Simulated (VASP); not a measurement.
Wanted: the native input for a VASP 6.6.1 run.

```yaml
Task: single point
Functional: PBEsol
Potentials_or_basis: VASP PAW PBE potentials, release 64 (Si, N, O)
Cutoff: 520 eV
k_mesh: 2 × 2 × 2, shifted
Occupations: gaussian, width 0.02 eV
Spin: no spin polarisation
Dipole_correction: no
Further_INCAR_settings: LREAL = Auto; ALGO = Normal; EDIFF = 1e-06; NBANDS = 64; ISYM = 0
```

The structure of Si2N2O lies in POSCAR:

```
Si2N2O
1.0
    0.0000000000      5.5174649138      0.0000000000
    4.4607644089      2.7587324569     -4.8649747762
   -4.4607644089      2.7587324569     -4.8649747762
Si N O
8 8 4
Direct
    0.7887454647      0.5387219155      0.1855605883
    0.2887454647      0.0387219155      0.6855605883
    0.7369720316      0.9355605883      0.2887219155
    0.2369720316      0.4355605883      0.7887219155
    0.7887454647      0.1855605883      0.5387219155
    0.2887454647      0.6855605883      0.0387219155
    0.7369720316      0.2887219155      0.9355605883
    0.2369720316      0.7887219155      0.4355605883
    0.9344731531      0.4077543272      0.9713744026
    0.4344731531      0.9077543272      0.4713744026
    0.4363981171      0.2213744026      0.6577543272
    0.9363981171      0.7213744026      0.1577543272
    0.9344731531      0.9713744026      0.4077543272
    0.4344731531      0.4713744026      0.9077543272
    0.4363981171      0.6577543272      0.2213744026
    0.9363981171      0.1577543272      0.7213744026
    0.3234388664      0.8885887663      0.8885887663
    0.8234388664      0.3885887663      0.3885887663
    0.1493836009      0.6385887663      0.6385887663
    0.6493836009      0.1385887663      0.1385887663
```

The cell isn't the ideal one: the relaxed cell repeated 2 times, on the trajectory's mesh.

These files were run (other wordings do the same):

INCAR

```
SYSTEM = Si2N2O
ALGO = Normal
EDIFF = 1E-6
ENCUT = 520
GGA = PS
ISIF = 2
ISMEAR = 0
ISYM = 0
LASPH = .True.
LCHARG = .False.
LREAL = Auto
LWAVE = .False.
NBANDS = 64
NELM = 100
PREC = Accurate
SIGMA = 0.02
```

KPOINTS

```
Automatic mesh
0
Gamma
  2 2 2
  0.5 0.5 0.5
```

Potentials or basis: VASP PAW PBE potentials, release 64 (Si, N, O).

The run is started by

```console
$ cat potpaw_PBE.64/Si/POTCAR potpaw_PBE.64/N/POTCAR potpaw_PBE.64/O/POTCAR > POTCAR
$ mpirun -np 1 vasp_std > vasp.out
```

Results of the run:

```
Pressure               : 0.3 GPa
Largest force          : 0.075 eV/Å
Band gap on the k mesh : 5.79 eV
```

Caveat: the k mesh is coarse (spacing up to 0.65 Å⁻¹), so the values aren't converged; the PAW data sets were made with another functional, which shifts forces and pressure a little.

Run time: 120 s on 1 thread of Intel(R) Xeon(R) 6975P-C (Granite Rapids), on a shared host, peak memory 0.37 GiB.
